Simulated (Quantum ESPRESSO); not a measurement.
# ZnSe (Stilleite) (F-43m) in Quantum ESPRESSO: a series of runs, part 4 of 4

Quantum ESPRESSO 7.5.

## Step 6: Dielectric tensor, PBE

pw.in reads:

```
&CONTROL
  calculation = 'scf'
  prefix = 'pwscf'
  outdir = './tmp'
  pseudo_dir = './pseudo'
  tprnfor = .true.
  tstress = .true.
  disk_io = 'low'
/
&SYSTEM
  ibrav = 0
  nat = 2
  ntyp = 2
  ecutwfc = 86
  nbnd = 26
  occupations = 'smearing'
  smearing = 'fd'
  degauss = 0.00367493
/
&ELECTRONS
  conv_thr = 4d-10
  electron_maxstep = 120
  mixing_beta = 0.5
/
ATOMIC_SPECIES
Se    78.9710 Se.upf
Zn    65.3800 Zn.upf
CELL_PARAMETERS angstrom
   0.0000000000    2.8338000000    2.8338000000
   2.8338000000    0.0000000000    2.8338000000
   2.8338000000    2.8338000000    0.0000000000
ATOMIC_POSITIONS crystal
Se     0.7500000000    0.7500000000    0.7500000000
Zn     0.0000000000    0.0000000000    0.0000000000
K_POINTS automatic
8 8 8 1 1 1
```

gamma.in reads:

```
&CONTROL
  calculation = 'bands'
  prefix = 'pwscf'
  outdir = './tmp'
  pseudo_dir = './pseudo'
  disk_io = 'low'
  verbosity = 'high'
/
&SYSTEM
  ibrav = 0
  nat = 2
  ntyp = 2
  ecutwfc = 86
  nbnd = 26
  occupations = 'smearing'
  smearing = 'fd'
  degauss = 0.00367493
/
&ELECTRONS
  conv_thr = 1d-08
  electron_maxstep = 120
  mixing_beta = 0.5
  diago_full_acc = .true.
  startingwfc = 'random'
/
ATOMIC_SPECIES
Se    78.9710 Se.upf
Zn    65.3800 Zn.upf
CELL_PARAMETERS angstrom
   0.0000000000    2.8338000000    2.8338000000
   2.8338000000    0.0000000000    2.8338000000
   2.8338000000    2.8338000000    0.0000000000
ATOMIC_POSITIONS crystal
Se     0.7500000000    0.7500000000    0.7500000000
Zn     0.0000000000    0.0000000000    0.0000000000
K_POINTS crystal
1
0.0 0.0 0.0 1
```

scf2.in reads:

```
&CONTROL
  calculation = 'scf'
  prefix = 'pwscf'
  outdir = './tmp'
  pseudo_dir = './pseudo'
  tprnfor = .true.
  tstress = .true.
  disk_io = 'low'
/
&SYSTEM
  ibrav = 0
  nat = 2
  ntyp = 2
  ecutwfc = 86
  nbnd = 26
  occupations = 'fixed'
/
&ELECTRONS
  conv_thr = 1d-13
  electron_maxstep = 120
  mixing_beta = 0.5
  startingpot = 'file'
/
ATOMIC_SPECIES
Se    78.9710 Se.upf
Zn    65.3800 Zn.upf
CELL_PARAMETERS angstrom
   0.0000000000    2.8338000000    2.8338000000
   2.8338000000    0.0000000000    2.8338000000
   2.8338000000    2.8338000000    0.0000000000
ATOMIC_POSITIONS crystal
Se     0.7500000000    0.7500000000    0.7500000000
Zn     0.0000000000    0.0000000000    0.0000000000
K_POINTS automatic
8 8 8 1 1 1
```

ph.in reads:

```
dielectric of ZnSe
&INPUTPH
  prefix = 'pwscf'
  outdir = './tmp'
  tr2_ph = 1d-18
  fildyn = 'dyn'
  niter_ph = 90
  alpha_mix(1) = 0.7
  epsil = .true.
  trans = .false.
  zeu = .true.
/
0.0000000000 0.0000000000 0.0000000000
```

Potentials or basis: unnamed-code NC SR PBE.

Run with:

```
$ OMP_NUM_THREADS=1 pw.x -in pw.in > pw.out
$ OMP_NUM_THREADS=1 pw.x -in gamma.in > gamma.out
$ OMP_NUM_THREADS=1 pw.x -in scf2.in > scf2.out
$ OMP_NUM_THREADS=1 ph.x -in ph.in > ph.out
```

pw.out:

```text
[... set-up lines left out ...]
     Self-consistent Calculation

     iteration #  1     ecut=    86.00 Ry     beta= 0.50
     Davidson diagonalization with overlap
     ethr =  1.00E-02,  avg # of iterations =  5.3

     Threshold (ethr) on eigenvalues was too large:
     Diagonalizing with lowered threshold

     Davidson diagonalization with overlap
     ethr =  1.90E-04,  avg # of iterations =  3.0

     total energy              =    -660.58488786 Ry
     estimated scf accuracy    <       0.06845059 Ry

     iteration #  2     ecut=    86.00 Ry     beta= 0.50
     Davidson diagonalization with overlap
     ethr =  1.90E-04,  avg # of iterations =  2.1

     total energy              =    -660.60131895 Ry
     estimated scf accuracy    <       0.00750765 Ry

     iteration #  3     ecut=    86.00 Ry     beta= 0.50
     Davidson diagonalization with overlap
     ethr =  2.09E-05,  avg # of iterations =  3.5

     total energy              =    -660.60234382 Ry
     estimated scf accuracy    <       0.00094021 Ry

     iteration #  4     ecut=    86.00 Ry     beta= 0.50
     Davidson diagonalization with overlap
     ethr =  2.61E-06,  avg # of iterations =  3.8

     total energy              =    -660.60239915 Ry
     estimated scf accuracy    <       0.00003782 Ry

     iteration #  5     ecut=    86.00 Ry     beta= 0.50
     Davidson diagonalization with overlap
     ethr =  1.05E-07,  avg # of iterations =  2.0
[... 15 lines left out ...]
     total energy              =    -660.60240376 Ry
     estimated scf accuracy    <       0.00000002 Ry

     iteration #  8     ecut=    86.00 Ry     beta= 0.50
     Davidson diagonalization with overlap
     ethr =  5.03E-11,  avg # of iterations =  2.0

     total energy              =    -660.60240376 Ry
     estimated scf accuracy    <          1.1E-09 Ry

     iteration #  9     ecut=    86.00 Ry     beta= 0.50
     Davidson diagonalization with overlap
     ethr =  3.12E-12,  avg # of iterations =  2.0

     total energy              =    -660.60240376 Ry
     estimated scf accuracy    <          7.4E-10 Ry

     iteration # 10     ecut=    86.00 Ry     beta= 0.50
     Davidson diagonalization with overlap
     ethr =  2.06E-12,  avg # of iterations =  2.0

     End of self-consistent calculation

          k = 0.0442 0.0442 0.0442 (  4135 PWs)   bands (ev):

  -116.8192 -70.9772 -70.9772 -70.9772 -38.5350 -38.5349 -38.5349 -38.5303
   -38.5303  -4.8511   1.8476   1.8506   1.8506   2.2149   2.2149   7.9052
     8.3422   8.3422  10.0765  14.1525  14.2703  14.2703  18.5859  19.5551
    19.5551  21.1953

          k = 0.1326 0.1326-0.0442 (  4122 PWs)   bands (ev):

  -116.8192 -70.9772 -70.9772 -70.9772 -38.5350 -38.5349 -38.5349 -38.5303
   -38.5302  -4.7203   1.8559   1.8680   1.8772   2.2088   2.2183   6.6887
     7.9175   8.2505  10.9988  14.0064  14.4640  14.8351  18.5036  19.0751
    19.6769  21.2146

          k = 0.2210 0.2210-0.1326 (  4140 PWs)   bands (ev):

  -116.8192 -70.9772 -70.9772 -70.9772 -38.5349 -38.5349 -38.5348 -38.5303
   -38.5302  -4.4459   1.9035   1.9065   1.9339   2.2090   2.2249   5.0696
     7.5228   7.9359  11.3572  14.7143  14.8126  15.2803  18.4202  19.0747
    19.8049  22.8209

          k = 0.3094 0.3094-0.2210 (  4149 PWs)   bands (ev):

  -116.8192 -70.9772 -70.9772 -70.9772 -38.5349 -38.5348 -38.5348 -38.5302
   -38.5302  -4.1696   1.9311   1.9312   2.1503   2.2223   2.2418   3.7324
     7.2977   7.6178  11.2342  14.7404  14.8717  16.5417  19.0956  19.6894
    20.9968  22.9510

          k =-0.3094-0.3094 0.3977 (  4134 PWs)   bands (ev):
[... 139 lines left out ...]
          k = 0.1326-0.3977 0.4861 (  4135 PWs)   bands (ev):

  -116.8192 -70.9772 -70.9772 -70.9772 -38.5349 -38.5348 -38.5347 -38.5302
   -38.5302  -3.9536   1.9469   1.9927   2.1834   2.2230   2.4189   3.5387
     5.8406   6.9966  12.4528  14.2104  15.9128  16.8951  18.5482  20.4004
    21.9680  23.3330

          k = 0.2210-0.3094 0.3977 (  4140 PWs)   bands (ev):

  -116.8192 -70.9772 -70.9772 -70.9772 -38.5349 -38.5348 -38.5348 -38.5302
   -38.5302  -4.0852   1.9352   1.9483   2.1931   2.2316   2.3089   3.4695
     6.9478   7.4057  11.5913  14.3835  15.1671  16.7760  19.3311  20.3525
    21.5388  22.2928

          k =-0.6629 0.0442 0.0442 (  4141 PWs)   bands (ev):

  -116.8192 -70.9772 -70.9772 -70.9772 -38.5351 -38.5346 -38.5346 -38.5303
   -38.5301  -3.8329   1.8834   2.0935   2.0970   2.2611   2.3902   3.6842
     6.1103   6.2444  11.4944  12.0008  18.6835  19.2974  19.5695  22.2407
    22.7494  23.0959

          k =-0.5745 0.1326-0.0442 (  4137 PWs)   bands (ev):

  -116.8192 -70.9772 -70.9772 -70.9772 -38.5351 -38.5347 -38.5346 -38.5303
   -38.5301  -3.9144   1.9026   2.0537   2.0865   2.2521   2.3378   3.9444
     6.0270   6.3706  11.9836  12.6086  16.8642  18.4328  19.2804  22.2717
    22.4980  23.7309

          k =-0.4861 0.2210-0.1326 (  4135 PWs)   bands (ev):

  -116.8192 -70.9772 -70.9772 -70.9772 -38.5350 -38.5348 -38.5347 -38.5303
   -38.5302  -4.0197   1.9318   1.9953   2.1070   2.2398   2.3109   3.8975
     6.1597   6.8841  12.3509  13.9390  15.4401  16.6833  19.2524  21.7616
    22.0600  22.4923

          k =-0.4861 0.0442 0.0442 (  4119 PWs)   bands (ev):

  -116.8192 -70.9772 -70.9772 -70.9772 -38.5351 -38.5347 -38.5347 -38.5303
   -38.5301  -4.0837   1.8634   2.0291   2.0328   2.2317   2.2522   4.4841
     6.5256   6.6172  11.8716  12.3642  16.9381  17.6990  18.3289  21.5361
    23.4437  24.8859

          k =-0.3977 0.1326-0.0442 (  4127 PWs)   bands (ev):

  -116.8192 -70.9772 -70.9772 -70.9772 -38.5350 -38.5348 -38.5348 -38.5303
   -38.5302  -4.2462   1.8764   1.9726   1.9951   2.2068   2.2434   4.8541
     6.6830   7.1000  12.4278  12.9241  15.4830  16.6550  18.0352  21.0458
    22.0969  23.3537

          k =-0.3094 0.0442 0.0442 (  4127 PWs)   bands (ev):

  -116.8192 -70.9772 -70.9772 -70.9772 -38.5350 -38.5348 -38.5348 -38.5303
   -38.5302  -4.4818   1.8400   1.9334   1.9348   2.1924   2.2345   5.7677
     7.3472   7.3544  12.1884  12.7495  15.7421  15.9311  17.0080  20.4455
    21.4230  22.6400

          k = 0.1326 0.1326 0.1326 (  4131 PWs)   bands (ev):

  -116.8192 -70.9772 -70.9772 -70.9772 -38.5349 -38.5349 -38.5349 -38.5303
   -38.5303  -4.6600   1.8703   1.8789   1.8789   2.2138   2.2138   6.1887
     8.0763   8.0763  11.0270  14.3829  14.6729  14.6729  18.8013  18.8013
    19.3881  21.2122

          k = 0.2210 0.2210 0.0442 (  4125 PWs)   bands (ev):

  -116.8192 -70.9772 -70.9772 -70.9772 -38.5349 -38.5349 -38.5348 -38.5303
   -38.5302  -4.4913   1.8956   1.8994   1.9181   2.2021   2.2282   5.4950
     7.1539   8.0383  11.7725  14.1889  14.8216  15.1889  17.9521  19.3727
    20.6807  22.1507

          k = 0.3094 0.3094-0.0442 (  4138 PWs)   bands (ev):

  -116.8192 -70.9772 -70.9772 -70.9772 -38.5349 -38.5348 -38.5348 -38.5302
   -38.5302  -4.2277   1.9377   1.9397   2.0216   2.2016   2.2476   4.5432
     6.3084   7.6906  12.3323  14.6224  15.0899  15.3285  18.0692  20.5961
    21.7765  22.6482
[... 155 lines left out ...]
          k =-0.8397 0.2210 0.2210 (  4134 PWs)   bands (ev):

  -116.8192 -70.9772 -70.9772 -70.9772 -38.5350 -38.5348 -38.5347 -38.5303
   -38.5302  -3.9265   1.9402   2.0126   2.1589   2.2335   2.4327   3.5835
     5.7108   6.8893  12.2132  14.3677  16.3394  16.5208  18.8154  20.6173
    22.4690  23.4003

          k = 0.3094 0.3094 0.3094 (  4146 PWs)   bands (ev):

  -116.8192 -70.9772 -70.9772 -70.9772 -38.5349 -38.5348 -38.5348 -38.5302
   -38.5302  -4.1244   1.9318   1.9318   2.2318   2.2318   2.2675   3.3901
     7.5446   7.5446  10.9541  14.7993  14.7993  16.8350  19.1114  20.8581
    20.8581  23.0561

          k =-0.3094-0.3094 0.9281 (  4141 PWs)   bands (ev):

  -116.8192 -70.9772 -70.9772 -70.9772 -38.5349 -38.5348 -38.5348 -38.5302
   -38.5302  -4.0437   1.9384   1.9550   2.2079   2.2293   2.3829   3.3157
     6.7414   7.3643  11.7193  14.3331  15.2224  17.0112  19.5911  20.5435
    20.8155  22.7283

     the Fermi energy is     9.2375 ev

!    total energy              =    -660.60240376 Ry
     estimated scf accuracy    <          1.5E-12 Ry
     smearing contrib. (-TS)   =      -0.00000000 Ry
     internal energy E=F+TS    =    -660.60240376 Ry

     The total energy is F=E-TS. E is the sum of the following terms:
     one-electron contribution =    -488.37462844 Ry
     hartree contribution      =     249.91138464 Ry
     xc contribution           =     -93.39603028 Ry
     ewald contribution        =    -328.74312968 Ry

     convergence has been achieved in  10 iterations

     Forces acting on atoms (cartesian axes, Ry/au):

     atom    1 type  1   force =     0.00000000    0.00000000    0.00000000
     atom    2 type  2   force =     0.00000000    0.00000000   -0.00000000

     Total force =     0.000000     Total SCF correction =     0.000000

     Computing stress (Cartesian axis) and pressure

          total   stress  (Ry/bohr**3)                   (kbar)     P=       20.89
   0.00014199  -0.00000000  -0.00000000           20.89       -0.00       -0.00
  -0.00000000   0.00014199  -0.00000000           -0.00       20.89       -0.00
  -0.00000000  -0.00000000   0.00014199           -0.00       -0.00       20.89

=------------------------------------------------------------------------------=
   JOB DONE.
=------------------------------------------------------------------------------=
```

Run time: 16 min. Hardware: 1 thread of AMD EPYC 7R43 (Zen 3), shared host; peak memory 0.18 GiB.

What came out:

```yaml
Free_energy: -8987.9536 eV
Pressure: 2.1 GPa
Electronic_dielectric_tensor_diagonal: 7.26
Born_charges_mean_of_the_diagonal: Se -2.05; Zn +2.05 e
```

Electronic dielectric tensor:
```
7.26 0.00 0.00
0.00 7.26 0.00
0.00 0.00 7.26
```

Born effective charge tensors (e):
atom 1, Se
```
-2.05  0.00  0.00
 0.00 -2.05  0.00
 0.00  0.00 -2.05
```
atom 2, Zn
```
2.05 0.00 0.00
0.00 2.05 0.00
0.00 0.00 2.05
```

## Step 7: Summary

```csv
task,cell,k mesh,mesh quality,pressure (GPa)
phonons,relaxed to 40 GPa,"4 × 4 × 4, shifted",not flagged,40.0
dielectric tensor,as given,"2 × 2 × 2, shifted",coarse,2.5
dielectric tensor,as given,"4 × 4 × 4, shifted",not flagged,2.1
dielectric tensor,as given,"6 × 6 × 6, shifted",not flagged,2.1
dielectric tensor,as given,"8 × 8 × 8, shifted",not flagged,2.1
```

Alike in all rows: level PBE; potentials or basis unnamed-code NC SR PBE; no spin polarisation; cutoff (eV) 1170; smearing fermi-dirac 0.05 eV.

Caveats: some runs use coarse meshes; the cell is more than 3 GPa from zero pressure, which shifts response properties (some runs).

Absolute energies hang on the potentials; compare differences alone.

## Step 8: Against experiment

Step 4. Measured high-frequency dielectric constant of ZnSe: 5.9 (a printed reference work, textbook). This calculation gives 7.36 (+24.7 %).

Step 5. Measured high-frequency dielectric constant of ZnSe: 5.9 (a printed reference work, textbook). This calculation gives 7.26 (+23.0 %).

Step 6. Against the measured high-frequency dielectric constant of ZnSe, 5.9 (a printed reference work, textbook), the calculated 7.26 is off by +23.0 %.
